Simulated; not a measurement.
## HgTe: competing structures

These are results of DFT PBE, scalar-relativistic, plane waves, PAW, not measurements. All cells share a 420 eV cutoff and Γ-centred k meshes spaced at most about 0.3 Å⁻¹ (about 0.25 or finer for metals, 2π included). No spin polarisation.

Energies over the elements count from the elements' standard structures at the same level, with no fitted energy shifts. The references include crystalline Hg.

These are static total energies at zero pressure. Only the structures computed here compete, so a lower one can exist. For metals, differences of a few meV/atom aren't resolved. Spin–orbit coupling, which can matter for Hg and Te, is left out. Kohn–Sham gaps at this level usually fall short of measured ones. The missing spin–orbit coupling can work the other way here. The reference form of Te is held partly by dispersion forces, which this level lacks.

Invented guesses and database cells were relaxed alike, and ends that match in structure were merged. ΔE counts from the first row. Coordination counts Te atoms around Hg (those within 1.25 times the shortest such distance or 1.15 times the sum of covalent radii; a plus sign parts nearer from farther groups; the shortest distance is added where it is long for a bond; a slash parts the counts of unlike sites). The ends were matched against large subsets of the Crystallography Open Database and the Materials Project, so a missing match doesn't prove that a structure is unreported.

```
#                                 reached from                                       type and space group  atoms  Å³/atom       coordination  ΔE (meV/atom)  gap on mesh (eV)       in databases
1                   a cell as deposited in COD                               zinc blende, F-43m (No. 216)      2     36.8               Hg 4              0              0.00                COD
2                       a known structure type                                 wurtzite, P6_3mc (No. 186)      4     36.9               Hg 4              8              0.00                  -
3                     a Materials Project cell                                 cinnabar, P3_221 (No. 154)      6     33.7             Hg 2+2             57              0.62  Materials Project
4                   a cell as deposited in COD                                 rock salt, Fm-3m (No. 225)      2     29.0               Hg 6            153              0.00                COD
5                     a Materials Project cell                                              Cmcm (No. 63)      4     30.3               Hg 5            165              0.00  Materials Project
6  AuCd (B19) type (Pmma), changed on relaxing  tetragonally distorted caesium chloride, P4/mmm (No. 123)      2     28.1    Hg 8 from 3.4 Å            381              0.00           no match
7                           TlPt type (P6/mmm)                                           P6/mmm (No. 191)      6     34.4  Hg 6/6 from 3.7 Å            402              0.00           no match
```

The lowest: Space group F-43m (No. 216), cubic, a = 6.652 Å. Hg is surrounded by 4 Te at 2.88 Å; around Te lie 4 Hg at 2.88 Å. Its energy over the elements is −0.17 eV/atom. It is a structure that the Crystallography Open Database (COD) lists.

```cif
data_structure
_symmetry_space_group_name_H-M 'P 1'
_symmetry_Int_Tables_number 1
_cell_length_a 4.7040
_cell_length_b 4.7040
_cell_length_c 4.7040
_cell_angle_alpha 60.000
_cell_angle_beta 60.000
_cell_angle_gamma 60.000
_cell_volume 73.60
loop_
_atom_site_label
_atom_site_type_symbol
_atom_site_fract_x
_atom_site_fract_y
_atom_site_fract_z
_atom_site_occupancy
Hg1 Hg 0.00000 0.00000 0.00000 1
Te1 Te 0.75000 0.75000 0.75000 1
```

The second: Space group P6_3mc (No. 186), hexagonal, a = 4.698 Å, c = 7.713 Å. Hg is surrounded by 4 Te at 2.88–2.89 Å; Te is surrounded by 4 Hg at 2.88–2.89 Å. Counting Te atoms around Hg, the first and the second both have Hg 4. Cells relaxed within their symmetry can be saddle points.

```cif
data_structure
_symmetry_space_group_name_H-M 'P6_3mc'
_symmetry_Int_Tables_number 186
_cell_length_a 4.6985
_cell_length_b 4.6985
_cell_length_c 7.7129
_cell_angle_alpha 90.000
_cell_angle_beta 90.000
_cell_angle_gamma 120.000
_cell_volume 147.45
loop_
_atom_site_label
_atom_site_type_symbol
_atom_site_symmetry_multiplicity
_atom_site_Wyckoff_symbol
_atom_site_fract_x
_atom_site_fract_y
_atom_site_fract_z
_atom_site_occupancy
Hg1 Hg 2 b 0.33333 0.66667 0.00010 1
Te1 Te 2 b 0.33333 0.66667 0.37490 1
```

Some types were kept out of the candidates beforehand, so the set may lack a known form.
